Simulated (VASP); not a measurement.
# NiO (Fm-3m) in VASP: further runs

One crystal, NiO, is run at these levels: LDA, TPSS+D4, r2SCAN; tasks: elastic constants, phonons.

All numbers are computed with VASP 6.6.1; they aren't measurements. Logs are shortened: lines on timing, memory, paths and dates and some standing lists are left out, and cuts for length are marked.

## Step 1: The structure

It takes space group Fm-3m (No. 225, cubic). The conventional cell has a = 4.172 Å, b = 4.172 Å, c = 4.172 Å, α = 90.00°, β = 90.00°, γ = 90.00°. Ni (site symmetry m-3m) is surrounded by 6 O at 2.09 Å. O (site symmetry m-3m) is surrounded by 6 Ni at 2.09 Å.

## Step 2: Elastic constants, LDA, collinear spin, ferromagnetic start

Input file POSCAR:

```
NiO
1.0
    0.0000000000      2.0859016414      2.0859016414
    2.0859016414      0.0000000000      2.0859016414
    2.0859016414      2.0859016414      0.0000000000
Ni O
1 1
Direct
    0.0000000000      0.0000000000      0.0000000000
    0.5000000000      0.5000000000      0.5000000000
```

Input file INCAR.step1:

```
PREC = Accurate
ENCUT = 600
EDIFF = 1E-8
ISMEAR = 0
SIGMA = 0.02
LREAL = False
LASPH = True
NELM = 150
ALGO = Fast
ISIF = 3
LWAVE = False
LCHARG = False
ISPIN = 2
MAGMOM = 1 0
LORBIT = 11
LMAXMIX = 4
GGA = CA
IBRION = 2
NSW = 40
EDIFFG = -0.002
```

Input file INCAR.step2:

```
PREC = Accurate
ENCUT = 600
EDIFF = 1E-8
ISMEAR = 0
SIGMA = 0.02
LREAL = False
LASPH = True
NELM = 150
ALGO = Fast
ISIF = 3
LWAVE = False
LCHARG = False
ISPIN = 2
MAGMOM = 1 0
LORBIT = 11
LMAXMIX = 4
GGA = CA
IBRION = 6
NFREE = 2
POTIM = 0.015
NSW = 1
```

Input file KPOINTS:

```
Automatic mesh
0
Gamma
  8 8 8
```

Potentials or basis: VASP PAW LDA potentials, release 64 (Ni, O).

Started as:

```
> cat potpaw_LDA.64/Ni/POTCAR potpaw_LDA.64/O/POTCAR > POTCAR
> cp INCAR.step1 INCAR
> mpirun -np 1 vasp_std > vasp.out
> cp CONTCAR POSCAR
> cp INCAR.step2 INCAR
> mpirun -np 1 vasp_std > vasp.out
```

OUTCAR:

```text
PREC = Accurate
   ENCUT = 600
   EDIFF = 1E-8
   ISMEAR = 0
   LREAL = False
   LASPH = True
   NELM = 150
   ISIF = 3
   ISPIN = 2
   LORBIT = 11
   GGA = CA
   IBRION = 6
   NFREE = 2
   POTIM = 0.015
   NSW = 1

 ion  position               nearest neighbor table
   1  0.000  0.000  0.000-   2 2.02   2 2.02   2 2.02   2 2.02   2 2.02   2 2.02
   2  0.500  0.500  0.500-   1 2.02   1 2.02   1 2.02   1 2.02   1 2.02   1 2.02

  LATTYP: Found a face centered cubic cell.
 ALAT       =     4.0495052463

  Lattice vectors:

 A1 = (   0.0000000000,   2.0247526231,   2.0247526231)
 A2 = (   2.0247526231,   0.0000000000,   2.0247526231)
 A3 = (   2.0247526231,   2.0247526231,   0.0000000000)

Analysis of symmetry for initial positions (statically):
=====================================================================
 Subroutine PRICEL returns:
 Original cell was already a primitive cell.

 Routine SETGRP: Setting up the symmetry group for a
 face centered cubic supercell.

 Subroutine GETGRP returns: Found 48 space group operations
 (whereof 48 operations were pure point group operations)
 out of a pool of 48 trial point group operations.

The static configuration has the point symmetry O_h .

Analysis of symmetry for dynamics (positions and initial velocities):
=====================================================================
 Subroutine PRICEL returns:
 Original cell was already a primitive cell.

 Routine SETGRP: Setting up the symmetry group for a
 face centered cubic supercell.

 Subroutine GETGRP returns: Found 48 space group operations
 (whereof 48 operations were pure point group operations)
 out of a pool of 48 trial point group operations.

The dynamic configuration has the point symmetry O_h .

Analysis of structural, dynamic, and magnetic symmetry:
=====================================================================
 Subroutine PRICEL returns:
 Original cell was already a primitive cell.

 Routine SETGRP: Setting up the symmetry group for a
 face centered cubic supercell.

 Subroutine GETGRP returns: Found 48 space group operations
 (whereof 48 operations were pure point group operations)
 out of a pool of 48 trial point group operations.

The overall configuration has the point symmetry O_h .

 Subroutine INISYM returns: Found 48 space group operations
 (whereof 48 operations are pure point group operations),
 and found     1 'primitive' translations

----------------------------------------------------------------------------------------

                                     Primitive cell

  volume of cell :      16.6014

  direct lattice vectors                    reciprocal lattice vectors
     0.000000000  2.024752623  2.024752623    -0.246943747  0.246943747  0.246943747
     2.024752623  0.000000000  2.024752623     0.246943747 -0.246943747  0.246943747
     2.024752623  2.024752623  0.000000000     0.246943747  0.246943747 -0.246943747

  length of vectors
     2.863432620  2.863432620  2.863432620     0.427719117  0.427719117  0.427719117

  position of ions in fractional coordinates (direct lattice)
     0.000000000  0.000000000  0.000000000
     0.500000000  0.500000000  0.500000000

  ion indices of the primitive-cell ions
   primitive index   ion index
                 1           1
                 2           2

----------------------------------------------------------------------------------------

 KPOINTS: Automatic mesh

Automatic generation of k-mesh.
 Grid dimensions read from file:
[... 216 lines left out ...]
  FREE ENERGIE OF THE ION-ELECTRON SYSTEM (eV)
  ---------------------------------------------------
  free  energy   TOTEN  =       -13.3772141925 eV

  energy  without entropy=      -13.3769039583  energy(sigma->0) =      -13.37705908

[... ionic steps 4 to 14 ...]

--------------------------------------- Ionic step       15  -------------------------------------------

 number of electron      16.0000002 magnetization       0.7343564

------------------------ aborting loop because EDIFF is reached ----------------------------------------
[... 67 lines left out ...]
--------------------------------------- Ionic step       17  -------------------------------------------

 number of electron      16.0000005 magnetization       0.7343564

 Free energy of the ion-electron system (eV)
  ---------------------------------------------------
  ext. energy  EPLUGINS =         0.00000000
  ---------------------------------------------------
  free energy    TOTEN  =       -13.38122677 eV

  energy without entropy =      -13.38088789  energy(sigma->0) =      -13.38105733

 E-fermi :   8.9147     XC(G=0): -13.7158

 val. band max:        8.8951600530   @ k =   0.5000   0.3750   0.0000
 cond. band min:       8.9199460513   @ k =  -0.2500   0.1250   0.0000
 fundamental gap:      0.0247859983
 Fermi energy:         8.9147433271

 spin component 1

 k-point     1 :       0.0000    0.0000    0.0000
  band No.  band energies     occupation
      1     -12.1628      1.00000
      2       5.4201      1.00000
      3       5.4272      1.00000
      4       5.4272      1.00000
      5       6.5966      1.00000
      6       6.6008      1.00000
      7       6.6008      1.00000
      8       6.6721      1.00000
      9       6.6820      1.00000
     10      11.1396      0.00000
     11      26.9570      0.00000
     12      28.6161      0.00000
     13      28.6177      0.00000
[... 356 lines left out ...]
      2       0.5784      1.00000
      3       2.3435      1.00000
      4       2.7859      1.00000
      5       7.3172      1.00000
      6       7.5238      1.00000
      7       7.9260      1.00000
      8       8.8100      1.00000
      9       9.4354      0.00000
     10      17.1163      0.00000
     11      19.0528      0.00000
     12      21.1339      0.00000
     13      24.3277      0.00000

 [... further k-points ...]

 spin component 2

 k-point     1 :       0.0000    0.0000    0.0000
  band No.  band energies     occupation
      1     -11.9840      1.00000
      2       5.6367      1.00000
      3       5.6408      1.00000
      4       5.6408      1.00000
      5       6.9953      1.00000
      6       6.9991      1.00000
      7       6.9991      1.00000
      8       7.4505      1.00000
      9       7.4582      1.00000
     10      11.2939      0.00000
     11      26.9752      0.00000
     12      28.7605      0.00000
     13      28.7620      0.00000
[... 397 lines left out ...]
  FREE ENERGIE OF THE ION-ELECTRON SYSTEM (eV)
  ---------------------------------------------------
  free  energy   TOTEN  =       -13.3812267660 eV

  energy  without entropy=      -13.3808878887  energy(sigma->0) =      -13.38105733

 INTERNAL STRAIN TENSORS FROM STRAINED CELLS
 ============================================

 INTERNAL STRAIN TENSOR FOR ION    1 for displacements in x,y,z  (eV/Angst):
          X           Y           Z          XY          YZ          ZX
  --------------------------------------------------------------------------------
  x     0.00000     0.00000    -0.00000    -0.00000     0.00000    -0.00000
  y     0.00000    -0.00000     0.00000    -0.00000     0.00000     0.00000
  z    -0.00000    -0.00000    -0.00000     0.00000     0.00000     0.00000

 INTERNAL STRAIN TENSORS FROM DISPLACED ATOMS
 ============================================

 INTERNAL STRAIN TENSOR FOR ION    1 for displacements in x,y,z  (eV/Angst):
          X           Y           Z          XY          YZ          ZX
  --------------------------------------------------------------------------------
  x     0.00000     0.00000     0.00000     0.00000     0.00000     0.00000
  y     0.00000     0.00000     0.00000     0.00000     0.00000     0.00000
  z     0.00000     0.00000     0.00000     0.00000     0.00000     0.00000

 INTERNAL STRAIN TENSOR FOR ION    2 for displacements in x,y,z  (eV/Angst):
          X           Y           Z          XY          YZ          ZX
  --------------------------------------------------------------------------------
  x     0.00000     0.00000     0.00000     0.00000     0.00000     0.00000
  y     0.00000     0.00000     0.00000     0.00000     0.00000     0.00000
  z     0.00000     0.00000     0.00000     0.00000     0.00000     0.00000

 Eigenvectors and eigenvalues of the dynamical matrix
 ----------------------------------------------------

   1 f  =   10.637030 THz    66.834429 2PiTHz  354.813118 cm-1    43.991200 meV
             X         Y         Z           dx          dy          dz
      0.000000  0.000000  0.000000    -0.463301    0.000000    0.000000
      2.024753  2.024753  2.024753     0.886201    0.000000    0.000000
[... 21 lines left out ...]
   6 f/i=    0.005557 THz     0.034914 2PiTHz    0.185354 cm-1     0.022981 meV
             X         Y         Z           dx          dy          dz
      0.000000  0.000000  0.000000     0.000000    0.000000    0.886201
      2.024753  2.024753  2.024753     0.000000    0.000000    0.463301

--------------------------------------------------------------------------------------------------------

 ELASTIC MODULI CONTR FROM IONIC RELAXATION (kBar)
 Direction    XX          YY          ZZ          XY          YZ          ZX
 --------------------------------------------------------------------------------
 XX           0.0000      0.0000      0.0000      0.0000      0.0000      0.0000
 YY           0.0000      0.0000      0.0000      0.0000      0.0000      0.0000
 ZZ           0.0000      0.0000      0.0000      0.0000      0.0000      0.0000
 XY           0.0000      0.0000      0.0000      0.0000      0.0000      0.0000
 YZ           0.0000      0.0000      0.0000      0.0000      0.0000      0.0000
 ZX           0.0000      0.0000      0.0000      0.0000      0.0000      0.0000
 --------------------------------------------------------------------------------

 TOTAL ELASTIC MODULI (kBar)
 Direction    XX          YY          ZZ          XY          YZ          ZX
 --------------------------------------------------------------------------------
 XX        3727.8542   2042.9553   2042.9553      0.0000     -0.0000     -0.0000
 YY        2042.9553   3727.8542   2042.9553     -0.0000      0.0000     -0.0000
 ZZ        2042.9553   2042.9553   3727.8542     -0.0000      0.0000      0.0000
 XY           0.0000     -0.0000     -0.0000    426.2381      0.0000      0.0000
 YZ          -0.0000      0.0000      0.0000      0.0000    426.2381      0.0000
 ZX          -0.0000     -0.0000      0.0000      0.0000      0.0000    426.2381
 --------------------------------------------------------------------------------

 total charge

# of ion       s       p       d       tot
------------------------------------------
    1        0.365   0.477   8.416   9.257
    2        1.555   3.399   0.000   4.954
--------------------------------------------------
tot          1.919   3.877   8.416  14.212

 magnetization (x)

# of ion       s       p       d       tot
------------------------------------------
    1        0.008   0.010   0.582   0.600
    2        0.015   0.097   0.000   0.112
--------------------------------------------------
tot          0.023   0.107   0.582   0.712
```

Run time: 4.7 min. Hardware: 1 thread of Intel Xeon 6975P-C (Granite Rapids), shared host; peak memory 0.24 GiB.

What came out:

| Quantity | Value |
| --- | --- |
| Relaxed volume | 8.30 Å³/atom |
| Relaxed cell | a = 2.863 Å, b = 2.863 Å, c = 2.863 Å, α = 60.00°, β = 60.00°, γ = 60.00° |
| Space group after relaxing (to 0.05 Å) | Fm-3m (No. 225) |
| Net moment | 0.73 μB per cell |
| Site moments | Ni +0.60; O +0.11 μB |
| Valence electrons inside the program's atomic spheres | Ni 9.26; O 4.95 |
| Elastic constants C11, C12, C44 | 373, 204, 43 GPa |
| Voigt bulk modulus | 260 GPa |
| Highest phonon frequency at Γ, LO-TO splitting left out | 355 cm⁻¹ |

The path:
```tsv
step	energy change (eV)	largest force (eV/Å)	pressure (GPa)	volume (Å³)
1	0.0000	0.0000	-19.03	18.15
2	-0.0262	0.0000	21.78	15.46
3	-0.1002	0.0000	-0.35	16.62
4	-0.1002	0.0000	0.11	16.59
5	-0.1002	0.0000	-0.10	16.61
6	-0.1002	0.0000	-0.01	16.60
```

Final structure:
```yaml
crystal:
  lattice:
    - [0.00000, 2.02475, 2.02475]
    - [2.02475, 0.00000, 2.02475]
    - [2.02475, 2.02475, 0.00000]
  atoms:
    - { symbol: Ni, position: [0.00000, 0.00000, 0.00000] }
    - { symbol: O, position: [0.50000, 0.50000, 0.50000] }
```

Phonon frequencies in cm⁻¹ (negative: imaginary):
| q point | frequencies |
| --- | --- |
| (0.000, 0.000, 0.000) | 0 0 0 355 355 355 |

Elastic tensor in Voigt notation (GPa, in the Cartesian axes of the cell as first typed):
```
373 204 204   0   0   0
204 373 204   0   0   0
204 204 373   0   0   0
  0   0   0  43   0   0
  0   0   0   0  43   0
  0   0   0   0   0  43
```

Clamped-ion elastic tensor (GPa):
```
373 204 204   0   0   0
204 373 204   0   0   0
204 204 373   0   0   0
  0   0   0  43   0   0
  0   0   0   0  43   0
  0   0   0   0   0  43
```

Caveat: a cell with one magnetic atom can't hold antiferromagnetic order, which such compounds often take.

## Step 3: Phonons, TPSS+D4

Input file POSCAR:

```
NiO
2.9499
    0.000000000000      0.707109271975      0.707109271975
    0.707109271975      0.000000000000      0.707109271975
    0.707109271975      0.707109271975      0.000000000000
Ni O
1 1
Direct
    0.0000000000      0.0000000000      0.0000000000
    0.5000000000      0.5000000000      0.5000000000
```

Input file INCAR.step1:

```
PREC = Accurate
ENCUT = 580
EDIFF = 1E-8
ISMEAR = 0
SIGMA = 0.1
LREAL = F
LASPH = T
NELM = 100
ALGO = Normal
ISIF = 3
LWAVE = F
LCHARG = F
METAGGA = TPSS
LMIXTAU = T
IVDW = 13
IBRION = 2
NSW = 40
EDIFFG = -0.002
```

Input file INCAR.step2:

```
PREC = Accurate
ENCUT = 580
EDIFF = 1E-8
ISMEAR = 0
SIGMA = 0.1
LREAL = F
LASPH = T
NELM = 100
ALGO = Normal
ISIF = 2
LWAVE = F
LCHARG = F
METAGGA = TPSS
LMIXTAU = T
IVDW = 13
IBRION = 6
NFREE = 2
POTIM = 0.015
NSW = 1
```

Input file KPOINTS:

```
Automatic mesh
0
Gamma
  10 10 10
```

Potentials or basis: VASP PAW PBE potentials, release 64 (Ni, O).

Started as:

```
> cat potpaw_PBE.64/Ni/POTCAR potpaw_PBE.64/O/POTCAR > POTCAR
> cp INCAR.step1 INCAR
> mpirun -np 1 vasp_std > vasp.out
> cp CONTCAR POSCAR
> cp INCAR.step2 INCAR
> mpirun -np 1 vasp_std > vasp.out
```

OUTCAR:

```text
PREC = Accurate
   ENCUT = 580
   EDIFF = 1E-8
   ISMEAR = 0
   LREAL = F
   LASPH = T
   NELM = 100
   ISIF = 2
   METAGGA = TPSS
   IVDW = 13
   IBRION = 6
   NFREE = 2
   POTIM = 0.015
   NSW = 1

 ion  position               nearest neighbor table
   1  0.000  0.000  0.000-   2 2.05   2 2.05   2 2.05   2 2.05   2 2.05   2 2.05
   2  0.500  0.500  0.500-   1 2.05   1 2.05   1 2.05   1 2.05   1 2.05   1 2.05

  LATTYP: Found a face centered cubic cell.
 ALAT       =     4.0987204028
[... 765 lines left out ...]
  x     0.00000     0.00000     0.00000     0.00000     0.00000     0.00000
  y     0.00000     0.00000     0.00000     0.00000     0.00000     0.00000
  z     0.00000     0.00000     0.00000     0.00000     0.00000     0.00000

 INTERNAL STRAIN TENSOR FOR ION    2 for displacements in x,y,z  (eV/Angst):
          X           Y           Z          XY          YZ          ZX
  --------------------------------------------------------------------------------
  x     0.00000     0.00000     0.00000     0.00000     0.00000     0.00000
  y     0.00000     0.00000     0.00000     0.00000     0.00000     0.00000
  z     0.00000     0.00000     0.00000     0.00000     0.00000     0.00000

 Eigenvectors and eigenvalues of the dynamical matrix
 ----------------------------------------------------

   1 f  =   12.407539 THz    77.958868 2PiTHz  413.870958 cm-1    51.313436 meV
             X         Y         Z           dx          dy          dz
      0.000000  0.000000  0.000000     0.000000    0.462543    0.000000
      2.049360  2.049360  2.049360     0.000000   -0.886597    0.000000
[... 21 lines left out ...]
   6 f/i=    0.004128 THz     0.025934 2PiTHz    0.137680 cm-1     0.017070 meV
             X         Y         Z           dx          dy          dz
      0.000000  0.000000  0.000000     0.000000    0.000000    0.886597
      2.049360  2.049360  2.049360     0.000000    0.000000    0.462543

 ELASTIC MODULI CONTR FROM IONIC RELAXATION (kBar)
 Direction    XX          YY          ZZ          XY          YZ          ZX
 --------------------------------------------------------------------------------
 XX           0.0000      0.0000      0.0000      0.0000      0.0000      0.0000
 YY           0.0000      0.0000      0.0000      0.0000      0.0000      0.0000
 ZZ           0.0000      0.0000      0.0000      0.0000      0.0000      0.0000
 XY           0.0000      0.0000      0.0000      0.0000      0.0000      0.0000
 YZ           0.0000      0.0000      0.0000      0.0000      0.0000      0.0000
 ZX           0.0000      0.0000      0.0000      0.0000      0.0000      0.0000
 --------------------------------------------------------------------------------
```

OUTCAR.step1:

```text
PREC = Accurate
   ENCUT = 580
   EDIFF = 1E-8
   ISMEAR = 0
   LREAL = F
   LASPH = T
   NELM = 100
   ISIF = 3
   METAGGA = TPSS
   IVDW = 13
   IBRION = 2
[... 683 lines left out ...]
      7       7.7261      2.00000
      8       7.8894      2.00000
      9       8.5525      1.91435
     10      15.8535      0.00000
     11      20.0157      0.00000
     12      21.1759      0.00000

 [... further k-points ...]

------------------------ aborting loop because EDIFF is reached ----------------------------------------

  DFT-D4 for vdW energy calculation

  Edisp (eV):   -0.86599
[... 25 lines left out ...]
  FREE ENERGIE OF THE ION-ELECTRON SYSTEM (eV)
  ---------------------------------------------------
  free  energy   TOTEN  =       -22.3520308654 eV

  energy  without entropy=      -22.3446607769  energy(sigma->0) =      -22.34834582

 reached required accuracy - stopping structural energy minimisation
```

OSZICAR.step1:

```text
N       E                     dE             d eps       ncg     rms          rms(c)
DAV:   1     0.107009201075E+03    0.10701E+03   -0.94618E+03  1136   0.202E+03
DAV:   2    -0.710277317771E+00   -0.10772E+03   -0.98919E+02  1176   0.364E+02
DAV:   3    -0.880887135613E+01   -0.80986E+01   -0.77603E+01  1352   0.119E+02
DAV:   4    -0.892937409373E+01   -0.12050E+00   -0.12027E+00  1260   0.152E+01
[... 59 lines left out ...]
DAV:   7    -0.214860454933E+02   -0.13505E-06   -0.83484E-08  1140   0.392E-03    0.585E-04
DAV:   8    -0.214860455246E+02   -0.31338E-07   -0.11517E-08   792   0.162E-03    0.242E-04
DAV:   9    -0.214860454732E+02    0.51401E-07   -0.33516E-09   572   0.117E-03    0.372E-05
DAV:  10    -0.214860454876E+02   -0.14443E-07   -0.34232E-10   564   0.339E-04    0.205E-05
DAV:  11    -0.214860454868E+02    0.79558E-09   -0.82751E-11   564   0.142E-04
   4 F= -.22352031E+02 E0= -.22348346E+02  d E =-.385887E-01
```

It took 6 min on 1 thread of Intel Xeon Platinum 8488C (Sapphire Rapids), shared host; peak memory 0.18 GiB.

Results:

| Property | Result |
| --- | --- |
| Relaxed volume | 8.61 Å³/atom |
| Relaxed cell | a = 2.898 Å, b = 2.898 Å, c = 2.898 Å, α = 60.00°, β = 60.00°, γ = 60.00° |
| Space group after relaxing (to 0.05 Å) | Fm-3m (No. 225) |
| Highest phonon frequency at Γ, LO-TO splitting left out | 414 cm⁻¹ |
| Dispersion energy per atom | -0.433 eV |

Step by step:
| step | energy change (eV) | largest force (eV/Å) | pressure (GPa) | volume (Å³) |
| --- | --- | --- | --- | --- |
| 1 | 0.0000 | 0.0000 | -12.27 | 18.15 |
| 2 | 0.0053 | 0.0000 | 18.25 | 16.39 |
| 3 | -0.0386 | 0.0000 | -0.33 | 17.23 |
| 4 | -0.0386 | 0.0000 | -0.03 | 17.21 |

Final structure:
```yaml
crystal:
  lattice:
    - [0.00000, 2.04936, 2.04936]
    - [2.04936, 0.00000, 2.04936]
    - [2.04936, 2.04936, 0.00000]
  atoms:
    - { symbol: Ni, position: [0.00000, 0.00000, 0.00000] }
    - { symbol: O, position: [0.50000, 0.50000, 0.50000] }
```

Phonon frequencies in cm⁻¹ (negative: imaginary):
```
              q point        frequencies
(0.000, 0.000, 0.000)  0 0 0 414 414 414
```

Caveat: the PAW data sets were made with another functional, which shifts forces and pressure a little; the run has no spin polarisation. Spin polarisation is off, so any magnetic state and its effect on volume and gap are missing.

[end of part 1 of 2]
